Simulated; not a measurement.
## Lu2AlSi2: N interstitial

All numbers are calculated (PBEsol, no spin polarisation, no spin-orbit coupling; PAW set soft_2, 420 eV, k-mesh 3×3×3), not measured.

The relaxed host crystal (no gap at this level of theory):

```
Lu Al Si
1.0
    -1.98952    2.79596    4.16106
     1.98952   -2.79596    4.16106
     1.98952    2.79596   -4.16106
Lu Al Si
2 1 2
Direct
  0.28962 0.78962 0.50000
  0.71038 0.21038 0.50000
  0.00000 0.00000 0.00000
  0.71159 0.50000 0.21159
  0.28841 0.50000 0.78841
```

Supercell of 20 atoms, rows of the matrix [[-1,-1,-2],[1,-1,0],[-1,-1,0]] times the cell vectors; N interstitial at (0.125, 0.250, 0.875) in fractions of the cell above. Atoms are relaxed at the host's cell, from a start shaken by 0.05 Å near the defect.

Distances from the added N (Å), by shell of the perfect crystal:

| shell | perfect crystal | relaxed, charge 0 |
| --- | --- | --- |
| 3 Lu | 2.13 | 2.18 |
| 1 Si | 2.14 | 1.94 |
| 1 Al | 2.19 | 2.14 |
| 1 Si | 2.81 | 2.86 |

| charge | gap of the cell on the mesh (eV) |
| --- | --- |
| 0 | 0.00 |

Formation energy of the neutral defect: -0.29 eV, taking atoms from and to the elements' standard states (no corrections for gases), so it belongs to those chemical potentials alone.

A negative value doesn't mean that the atoms enter by themselves: with the elements as reservoirs, compounds of them would form first.

Relaxed cell at charge 0:

```
Lu2AlSi2 N_i charge 0
1.0
    -3.9790   -5.5919    0.0000
    -3.9790    5.5919    0.0000
     0.0000    0.0000   -8.3221
Lu Al Si N
8 4 8 1
Direct
  0.2417 0.7391 0.2121
  0.2492 0.2518 0.7089
  0.7619 0.2593 0.2121
  0.7505 0.7505 0.7097
  0.2475 0.2535 0.2888
  0.2532 0.7536 0.7916
  0.7515 0.7495 0.2944
  0.7474 0.2478 0.7916
  0.9970 0.0003 0.9988
  0.0022 0.4988 0.5036
  0.5007 0.5040 0.9988
  0.5118 0.9892 0.4868
  0.3830 0.1180 0.9894
  0.3913 0.5954 0.5074
  0.8931 0.6079 0.9966
  0.9056 0.1097 0.5074
  0.1155 0.8941 0.5028
  0.1071 0.3939 0.9956
  0.6069 0.3855 0.5028
  0.5948 0.9062 0.0098
  0.5599 0.9411 0.2384
```

Caveats: small supercell, so energies and levels can be off by tenths of an eV; one random start near the defect, so other minima are possible.

Wall-clock times, where recorded: PBEsol single point (20 atoms), 7.9 s; PBEsol cell relaxation (5 atoms), 36 s; PBEsol relaxation (21 atoms), 3.3 min. They ran on 8 threads of Arm Neoverse V2. Launch command: `dft run input.yaml --threads 8 --pin off --max-ram 14336MiB --backend cpu --events-out ev --progress --plain --runs-dir out`. Each time covers all that its run computed. The machines were shared with other jobs. The program was a development build.
